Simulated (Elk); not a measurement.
MgSe:

```
Se Mg
1.0
     0.00000    2.72550    2.72550
     2.72550    0.00000    2.72550
     2.72550    2.72550    0.00000
Se Mg
1 1
Direct
  0.50000 0.50000 0.50000
  0.00000 0.00000 0.00000
```

Base run:

```yaml
Program: Elk 11.2.3 (patched build)
Functional: TB-mBJ
Potentials_or_basis: APW+lo
rgkmax: 8
k_mesh: 8 × 8 × 8
Occupations: fermi-dirac, width 0.05 eV
Spin: no spin polarisation
```

Its results: band gap on the k mesh 2.89 eV, indirect (least direct gap 3.95 eV).

Question: The run is repeated on the same cell with these changes: functional from TB-mBJ to LDA. What comes out?

Answer: Band gap on the k mesh 1.66 eV, indirect (least direct gap 2.38 eV).

Caveats: this is a model potential without an energy functional, so only levels have meaning (some runs).

Wall time of the runs with 2 atoms in the input: LDA band structure, 11 s; TB-mBJ band structure, 61 s. They ran on 2 threads of Arm Neoverse V2. The times give a sense of scale, and aren't a controlled comparison. The hosts were shared, so the times are rough.
